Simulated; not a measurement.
The following input was run with an electronic-structure code.

```yaml
crystal:
  lattice:
    - [5.2460399276, 0.0, 0.0]
    - [-2.6230199638, 4.5432038466, 0.0]
    - [0.0, 0.0, 4.1875903]
  atoms:
    - { symbol: Co, position: [0.0, 0.5, 0.0], spin: 3.0 }
    - { symbol: Co, position: [0.5, 0.5, 0.0], spin: 3.0 }
    - { symbol: Co, position: [0.5, 0.0, 0.0], spin: 3.0 }
    - { symbol: Sn, position: [0.66666667, 0.33333333, 0.5] }
    - { symbol: Sn, position: [0.33333333, 0.66666667, 0.5] }
    - { symbol: Sn, position: [0.0, 0.0, 0.0] }
basis:
  ecutwfc: 420
kpoints:
  mp_grid: { grid: [6, 6, 4] }
hamiltonian:
  xc: pbe
scf:
  occupations: { method: gaussian, width: 0.1 }
  lower_state_search: "off"
output:
  forces: true
  stress: true
  eigenvalues: true
  populations: true
magnetization:
  spin_polarized: true
```

Run as
```bash
dft run input.yaml --threads 2 --pin off --max-ram 5120MiB --backend cpu --events-out ev --progress --plain --runs-dir out
```

All numbers below come from DFT PBE, scalar-relativistic, plane waves, PAW.

Abridged output:

```
Pseudopotentials: kind: paw
Pseudopotential: Co, paw, valence charge 17, recommended cutoff 420 eV (normal)
Pseudopotential: Sn, paw, valence charge 14, recommended cutoff 420 eV (normal)
Functional definition: PBE
Crystal: 6 atoms, lattice volume = 99.806 Å³
Basis set: ecut = 420 eV, 1939 PW (Γ), exchange–correlation on 72×72×60 points (8 copies of the dense FFT grid, shifted against one another)
Bands: 62, of which v1, the nominal top of the filled ones, is band 47 counted from 1 (46 counted from 0)
Symmetry: 24 space group operations
Space group: P6/mmm (ITA 191), of the structure as read, at distance tolerance 4.6e-5 Å
Magnetic group: BNS 191.233 (UNI 1463), of the structure as read, at distance tolerance 4.6e-5 Å
k-points: 21 of 144
Initial density: superposition of atomic densities (chi_scale 0.1, normalization cell)
Starting moments: Σ|m| = 9 μB on 3 of 6 sites
Initial wavefunctions: pseudopotential atomic-orbital guess
Functional: x = pbe(κ = 0.804, μ = 0.21951497), c = pbe(β = 0.06672455)
SCF iter   1: F=—  HF=-33453.730723 eV  |F-HF|=—  |Δ(HF+E_count)|=         —  Δρ=2.30e-1 (↑7.59e-2 ↓2.30e-1) dr2=3.36e1  dr2_m=2.06e1  M=2.319 μB ∫|m|=3.276 μB  β_m=0.30  ethr=3.10e-3  ⟨swp⟩=8.1  Hψ=11095  notcnv=0  defer=14
spin=Collinear: Kerker preconditioning applied to the charge; magnetization (m = ρ↑ − ρ↓) channel mixes plain (no charge-response kernel on spin).
SCF iter   2: F=—  HF=-33450.940888 eV  |F-HF|=—  |Δ(HF+E_count)|=    2.79e0  Δρ=1.38e-1 (↑1.38e-1 ↓8.45e-2) dr2=4.14e0  dr2_m=1.07e1  M=3.874 μB ∫|m|=4.922 μB  β_m=0.30  ethr=3.10e-3  ⟨swp⟩=3.0  Hψ=5580  notcnv=0  defer=320
Mixer restart at iter 2: flushing history
spin-set hold released at iteration 2 (the charge has settled, or the pull on large starting moments outlasts its swing): the magnetisation degrees of freedom join the quasi-Newton model from the next iteration; the mixer history was flushed
SCF iter   3: F=—  HF=-33451.043958 eV  |F-HF|=—  |Δ(HF+E_count)|=   1.03e-1  Δρ=1.10e-1 (↑8.96e-2 ↓1.10e-1) dr2=4.57e0  dr2_m=8.82e0  M=3.062 μB ∫|m|=4.132 μB  β_m=0.65  ethr=3.10e-3  ⟨swp⟩=2.1  Hψ=3938  notcnv=0  defer=306
SCF iter   4: F=—  HF=-33451.347178 eV  |F-HF|=—  |Δ(HF+E_count)|=   3.03e-1  Δρ=7.09e-2 (↑7.09e-2 ↓3.45e-2) dr2=1.62e0  dr2_m=2.35e0  M=2.698 μB ∫|m|=3.580 μB  β_m=0.82  ethr=3.10e-3  ⟨swp⟩=2.5  Hψ=3180  notcnv=0  defer=306
SCF iter   5: F=—  HF=-33451.441561 eV  |F-HF|=—  |Δ(HF+E_count)|=   9.44e-2  Δρ=4.21e-2 (↑4.21e-2 ↓1.72e-2) dr2=7.49e-1  dr2_m=6.58e-1  M=0.737 μB ∫|m|=1.386 μB  β_m=0.91  ethr=1.74e-3  ⟨swp⟩=2.5  Hψ=4072  notcnv=0  defer=309
SCF iter   6: F=—  HF=-33451.621371 eV  |F-HF|=—  |Δ(HF+E_count)|=   1.80e-1  Δρ=2.80e-2 (↑2.80e-2 ↓9.79e-3) dr2=9.25e-1  dr2_m=1.29e-1  M=0.214 μB ∫|m|=0.537 μB  β_m=0.96  ethr=8.06e-4  ⟨swp⟩=2.0  Hψ=3085  notcnv=0  defer=317
SCF iter   7: F=—  HF=-33451.569718 eV  |F-HF|=—  |Δ(HF+E_count)|=   5.17e-2  Δρ=5.95e-3 (↑2.35e-3 ↓5.95e-3) dr2=2.02e-2  dr2_m=1.09e-2  M=0.033 μB ∫|m|=0.139 μB  β_m=0.98  ethr=8.06e-4  ⟨swp⟩=2.1  Hψ=3129  notcnv=0  defer=313
SCF iter   8: F=—  HF=-33451.572005 eV  |F-HF|=—  |Δ(HF+E_count)|=   2.29e-3  Δρ=4.24e-3 (↑1.11e-3 ↓4.24e-3) dr2=9.65e-3  dr2_m=5.92e-3  M=0.042 μB ∫|m|=0.102 μB  β_m=0.99  ethr=2.17e-5  ⟨swp⟩=1.8  Hψ=3003  notcnv=0  defer=296
SCF iter   9: F=—  HF=-33451.572534 eV  |F-HF|=—  |Δ(HF+E_count)|=   5.28e-4  Δρ=8.75e-4 (↑8.75e-4 ↓5.40e-4) dr2=1.09e-3  dr2_m=1.36e-4  M=0.012 μB ∫|m|=0.018 μB  β_m=0.88  ethr=1.04e-5  ⟨swp⟩=1.8  Hψ=2669  notcnv=0  defer=296
SCF iter  10: F=—  HF=-33451.572603 eV  |F-HF|=—  |Δ(HF+E_count)|=   6.98e-5  Δρ=7.77e-4 (↑7.77e-4 ↓4.50e-4) dr2=1.13e-3  dr2_m=4.44e-5  M=0.007 μB ∫|m|=0.012 μB  β_m=0.94  ethr=1.17e-6  ⟨swp⟩=1.0  Hψ=2350  notcnv=0  defer=296
SCF iter  11: F=—  HF=-33451.572536 eV  |F-HF|=—  |Δ(HF+E_count)|=   6.72e-5  Δρ=1.56e-4 (↑1.56e-4 ↓5.22e-5) dr2=3.62e-5  dr2_m=3.27e-6  M=-0.002 μB ∫|m|=0.003 μB  β_m=0.88  ethr=1.17e-6  ⟨swp⟩=1.7  Hψ=2589  notcnv=0  defer=296
SCF iter  12: F=—  HF=-33451.572516 eV  |F-HF|=—  |Δ(HF+E_count)|=   2.07e-5  Δρ=3.15e-5 (↑3.15e-5 ↓2.54e-5) dr2=4.80e-6  dr2_m=6.60e-8  M=-0.001 μB ∫|m|=0.001 μB  β_m=0.94  ethr=3.89e-8  ⟨swp⟩=1.8  Hψ=2615  notcnv=0  defer=296
SCF iter  13: F=—  HF=-33451.572516 eV  |F-HF|=—  |Δ(HF+E_count)|=   1.86e-7  Δρ=3.08e-5 (↑9.42e-6 ↓3.08e-5) dr2=9.15e-7  dr2_m=2.49e-7  M= 0.000 μB ∫|m|=0.001 μB  β_m=0.97  ethr=5.16e-9  ⟨swp⟩=2.0  Hψ=2847  notcnv=0  defer=296
SCF iter  14: F=-33451.572516 eV  HF=-33451.572516 eV  |F-HF|=2.63e-8  |Δ(HF+E_count)|=   8.66e-8  Δρ=6.18e-6 (↑2.89e-6 ↓6.18e-6) dr2=5.54e-8  dr2_m=5.26e-9  M= 0.000 μB ∫|m|=0.000 μB  β_m=0.96  ethr=1.08e-10  ⟨swp⟩=10.3  Hψ=13049  notcnv=0
SCF iter  15: F=-33451.572516 eV  HF=-33451.572516 eV  |F-HF|=1.09e-8  |Δ(HF+E_count)|=   5.37e-9  Δρ=2.23e-6 (↑2.23e-6 ↓1.74e-6) dr2=1.30e-8  dr2_m=1.24e-10  M=0.000 μB ∫|m|=0.000 μB  β_m=0.95  ethr=5.96e-11  ⟨swp⟩=1.9  Hψ=7433  notcnv=0
SCF iter  16: F=-33451.572516 eV  HF=-33451.572516 eV  |F-HF|=1.19e-9  |Δ(HF+E_count)|=   1.03e-9  Δρ=6.69e-7 (↑6.69e-7 ↓6.49e-7) dr2=1.40e-9  dr2_m=1.53e-11  M=0.000 μB ∫|m|=0.000 μB  ethr=1.40e-11  ⟨swp⟩=1.8  Hψ=5567  notcnv=0
WARN: the starting moments were not kept: the SCF closed with an absolute magnetisation of 1.3e-5 μB, where they sum to 9 μB in size (3 sites). That is at most 0.1 of that sum. Measured as dr2_m measures the in/out step, that magnetisation stands 1.8e-11 eV from none, at or under the dr2_threshold of 1.0e-7 eV: it is no larger than a step whose dr2_m would equal this threshold. The system may hold no moment; this SCF shows only that its start led to no more than that. To try another start: raise the starting moments (crystal.atoms[].spin, magnetization.per_species, magnetization.initial_magnetization, or on a non-collinear deck that types none of these the spinor_matrix: blocks that start it ...
SCF 1 converged in 16 iterations: F = -33451.572516 eV  dr2 = 1.40e-9
SCF converged after 16 iterations
Magnetization: 0.0000 μB (46.5000 up, 46.5000 down)
Absolute magnetization: 0.0000 μB (∫|ρ↑−ρ↓|, with the PAW one-centre terms)
Spin contamination: 0.0000 ħ² per cell (⟨S²⟩ above its minimum at these occupations)
Per-site moments (μB) at R_I (Å): [(7.78343104e-7, 1.06592660), (7.78343104e-7, 1.06592660), (7.78343104e-7, 1.06592660), (1.71484500e-7, 1.06592660), (1.71484500e-7, 1.06592660), (1.30422317e-6, 1.08199573)]
Free energy (F): -33451.572516 eV
Harris-Foulkes:  -33451.572516 eV  (|F-HF|=1.19e-9)
Internal energy: -33451.556585 eV  (E = F + TS)
E sigma→0 (E₀):  -33451.564550 eV
Entropy (-TS):   -0.015931 eV (-2.655 meV/atom)
Fermi energy:    15.273667 eV
--- Per-component energies (eV) ---
  E_band       = -947.766638
  E_kinetic    = 1935.520940
  E_local      = -13282.070053  (includes V_loc(G=0)·N_el)
  E_nonlocal   = 1282.089937
  E_hartree    = 6293.719733
  E_xc         = -1625.617069
  E_vxc        = -906.110459  (∫ρ·V_xc dr)
  E_paw        = -16973.764046  (= ΣΔE_a)
  E_vpaw       = -2564.631434  (= ΣTr[D̂ρ^β])
  E_aug_tail   = 0.000218  (compensation charges beyond the density's cutoff)
  E_ewald      = -11081.436245
  E_smearing   = -0.015931  (= −TS)
--- Forces (eV/Å), atoms counted from 1 ---
  atom   1  Co     0.00000000     0.00000000     0.00000000
  atom   2  Co     0.00000000     0.00000000     0.00000000
  atom   3  Co     0.00000000     0.00000000     0.00000000
  atom   4  Sn     0.00000000     0.00000000     0.00000000
  atom   5  Sn     0.00000000     0.00000000     0.00000000
  atom   6  Sn     0.00000000     0.00000000     0.00000000
--- Stress (GPa, compression-positive) ---
        4.199310       0.000000       0.000000
        0.000000       4.199310       0.000000
        0.000000       0.000000       3.772678
  P = ⅓ Tr σ = 4.0571 GPa (40.571 kbar)
--- Band table (eV; the first three rows and the last of 42) ---
  k-point 0 ↑: bands = ["-79.2124", "-79.1980", "-79.1980", "-42.5994", "-42.5908", "-42.5761", "-42.5761", "-42.5240", "-42.5240", "-42.4522", "-42.4522", "-42.4470", "-6.3102", "-6.2731", "-6.2731", "-6.2085", "-6.2085", "-6.1838", "-6.1703", "-6.1703", "-6.1472", "-6.1472", "-6.0703", "-6.0703", "-6.0603", "-6.0603", "-6.0220", "3.6374", "8.3720", "9.9099", "11.0006", "11.0006", "11.7007", "12.1072", "12.4938", "12.4938", "12.5709", "13.1171", "13.1171", "13.5240", "13.5240", "14.6783", "14.7095", "14.7095", "14.7365", "14.7365", "15.6921", "15.8121", "16.5579", "16.5579", "18.1305", "18.8648", "20.3684", "20.3684", "21.1764", "21.7581", "21.7581", "22.1178", "23.9611", "23.9611", "24.421 ...
  k-point 1 ↑: bands = ["-79.2124", "-79.1980", "-79.1980", "-42.5991", "-42.5913", "-42.5761", "-42.5761", "-42.5241", "-42.5241", "-42.4522", "-42.4522", "-42.4470", "-6.2992", "-6.2706", "-6.2706", "-6.2204", "-6.2204", "-6.1932", "-6.1932", "-6.1705", "-6.1324", "-6.1324", "-6.0721", "-6.0721", "-6.0488", "-6.0488", "-6.0179", "4.1845", "7.7750", "9.6254", "10.6959", "11.5940", "11.5940", "12.4143", "12.5796", "12.5796", "13.0501", "13.1122", "13.1122", "13.6216", "13.6216", "14.6504", "14.6900", "14.6900", "14.7116", "14.7116", "15.6352", "15.6925", "15.7016", "15.7016", "17.4553", "18.1791", "19.1680", "19.1680", "20.0154", "20.0154", "20.7626", "25.9417", "25.9417", "25.9672", "27.171 ...
  k-point 2 ↑: bands = ["-79.2123", "-79.1981", "-79.1981", "-42.5989", "-42.5917", "-42.5760", "-42.5760", "-42.5241", "-42.5241", "-42.4522", "-42.4522", "-42.4470", "-6.2883", "-6.2678", "-6.2678", "-6.2303", "-6.2303", "-6.2134", "-6.2134", "-6.1570", "-6.1165", "-6.1165", "-6.0769", "-6.0769", "-6.0405", "-6.0405", "-6.0138", "5.4372", "6.1646", "9.4250", "10.4097", "12.6410", "12.6410", "12.8181", "12.8181", "12.9910", "12.9910", "13.1634", "13.2923", "13.7894", "13.7894", "14.1847", "14.1847", "14.6228", "14.6473", "14.6473", "14.7527", "14.7527", "15.0282", "15.6928", "16.4931", "16.8457", "18.2394", "18.2394", "19.4040", "19.4040", "25.2171", "26.9850", "28.2022", "28.2022", "28.453 ...
  k-point 20 ↓: bands = ["-79.2052", "-79.2052", "-79.1981", "-42.5839", "-42.5839", "-42.5760", "-42.5437", "-42.5437", "-42.4971", "-42.4796", "-42.4678", "-42.4678", "-6.3678", "-6.2836", "-6.2543", "-6.2543", "-6.2059", "-6.1976", "-6.1976", "-6.1416", "-6.1416", "-6.0648", "-6.0442", "-6.0442", "-6.0408", "-6.0374", "-6.0374", "7.0788", "7.0788", "7.6786", "9.6136", "9.6136", "10.0252", "12.5401", "12.5401", "13.0234", "13.0234", "13.2890", "13.6883", "13.6883", "14.1635", "14.2019", "14.3785", "14.3785", "14.5164", "14.5164", "14.6435", "15.0311", "16.4707", "18.6152", "18.6152", "18.6602", "18.6602", "19.7605", "22.6916", "24.8340", "24.8340", "25.2256", "25.2256", "25.3272", "25.8285 ...
--- Löwdin populations: 6 sites ---
  site symbol q [e]    m [muB]
     0     Co     16.6702     0.0000
     1     Co     16.6702     0.0000
     2     Co     16.6702     0.0000
     3     Sn     14.1451     0.0000
     4     Sn     14.1451     0.0000
     5     Sn     14.1141     0.0000
  spilling = 0.006290 (of n_electrons = 93.000000)
```

Self-consistency was reached.

Time: 18 s on 2 threads of Arm Neoverse V2, on a shared host, peak memory 0.51 GiB.

The k mesh is coarse.